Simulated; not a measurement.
## Ti: a jump of Hf

The calculation used DFT PBE, scalar-relativistic, plane waves, PAW. Run with 420 eV cutoff, 4×4×4 k-mesh, shifted by half a step, Gaussian smearing of 0.10 eV, no spin polarisation.

In a supercell of 16 host sites, Hf trades places with a neighbouring Ti vacancy, moving 1.70 Å between the relaxed ends. Climbing-image nudged elastic band at fixed cell with images 0 (start) to 6 (end), the path measured over all atoms, converged to 0.05 eV/Å; the order of the saddle wasn't checked, and the small cell leaves errors of about a tenth of an eV.

Spin-orbit coupling is left out, which matters for the bands and energies of heavy elements.

Command:

```bash
dft run input.yaml --threads 4 --pin off --max-ram 10240MiB --backend cpu --events-out ev --progress --plain --runs-dir out
```

Input:

```yaml
crystal:
  lattice:
    - [6.511011052, 0.0, 0.0]
    - [0.0, 6.511011052, 0.0]
    - [0.0, 0.0, 6.511011052]
  atoms:
    - { symbol: Hf, position: [0.0495963883, 0.0495963883, 0.0495963883] }
    - { symbol: Ti, position: [0.5137816015, 7.33466e-05, 7.33466e-05] }
    - { symbol: Ti, position: [7.33466e-05, 0.5137816015, 7.33466e-05] }
    - { symbol: Ti, position: [7.33466e-05, 7.33466e-05, 0.5137816015] }
    - { symbol: Ti, position: [0.4506171586, 0.4506171586, 0.0485877948] }
    - { symbol: Ti, position: [0.4506171586, 0.0485877948, 0.4506171586] }
    - { symbol: Ti, position: [0.7488199268, 0.2540194866, 0.2540194866] }
    - { symbol: Ti, position: [0.0485877948, 0.4506171586, 0.4506171586] }
    - { symbol: Ti, position: [0.2540194866, 0.7488199268, 0.2540194866] }
    - { symbol: Ti, position: [0.2540194866, 0.2540194866, 0.7488199268] }
    - { symbol: Ti, position: [0.4850954309, 0.4850954309, 0.4850954309] }
    - { symbol: Ti, position: [0.7469824292, 0.7469824292, 0.270875548] }
    - { symbol: Ti, position: [0.7469824292, 0.270875548, 0.7469824292] }
    - { symbol: Ti, position: [0.270875548, 0.7469824292, 0.7469824292] }
    - { symbol: Ti, position: [0.7298584678, 0.7298584678, 0.7298584678] }
basis:
  ecutwfc: 420
  xc_grid: 2
kpoints:
  mp_grid: { grid: [4, 4, 4], shift: [0.5, 0.5, 0.5] }
hamiltonian:
  xc: pbe
scf:
  occupations: { method: gaussian, width: 0.1 }
output:
  forces: true
neb:
  images: 5
  f_tol: 0.05
  max_iterations: 70
  order_check: false
  final_atoms:
    - { symbol: Hf, position: [0.2004022861, 0.2004022861, 0.2004022861] }
    - { symbol: Ti, position: [0.5011807882, -0.0040203204, -0.0040203204] }
    - { symbol: Ti, position: [-0.0040203204, 0.5011807882, -0.0040203204] }
    - { symbol: Ti, position: [-0.0040203204, -0.0040203204, 0.5011807882] }
    - { symbol: Ti, position: [0.5030163101, 0.5030163101, -0.0208745637] }
    - { symbol: Ti, position: [0.5030163101, -0.0208745637, 0.5030163101] }
    - { symbol: Ti, position: [0.736219996, 0.2499266453, 0.2499266453] }
    - { symbol: Ti, position: [-0.0208745637, 0.5030163101, 0.5030163101] }
    - { symbol: Ti, position: [0.2499266453, 0.736219996, 0.2499266453] }
    - { symbol: Ti, position: [0.2499266453, 0.2499266453, 0.736219996] }
    - { symbol: Ti, position: [0.5201425704, 0.5201425704, 0.5201425704] }
    - { symbol: Ti, position: [0.7993823206, 0.7993823206, 0.2014136386] }
    - { symbol: Ti, position: [0.7993823206, 0.2014136386, 0.7993823206] }
    - { symbol: Ti, position: [0.2014136386, 0.7993823206, 0.7993823206] }
    - { symbol: Ti, position: [0.7649053732, 0.7649053732, 0.7649053732] }
```

Course of the band:

| iteration | largest band force (eV/Å) | climbing image | energies over image 0 (eV) |
| --- | --- | --- | --- |
| 1 | 0.178 | 3 | 0.000 0.189 0.593 0.812 0.593 0.189 0.000 |
| 2 | 0.090 | 3 | 0.000 0.157 0.541 0.784 0.541 0.157 0.000 |
| 3 | 0.043 | 3 | 0.000 0.153 0.530 0.777 0.530 0.153 0.000 |

Final band:

```
image path (Å) E − E(0) (eV) Hf x (Å) Hf y (Å) Hf z (Å) force on Hf (eV/Å)
    0      0.00          0.000     0.323     0.323     0.323                0.00
    1      0.40          0.153     0.468     0.468     0.468                0.46
    2      0.80          0.530     0.625     0.625     0.625                0.75
    3      1.21          0.777     0.814     0.814     0.814                0.00
    4      1.61          0.530     1.003     1.003     1.003                0.75
    5      2.01          0.153     1.159     1.159     1.159                0.46
    6      2.41          0.000     1.305     1.305     1.305                0.00
```

Barrier 0.78 eV. The run took 8.5 min on 4 threads of Intel(R) Xeon(R) Platinum 8488C (Sapphire Rapids) (shared host), peak memory 4.3 GiB.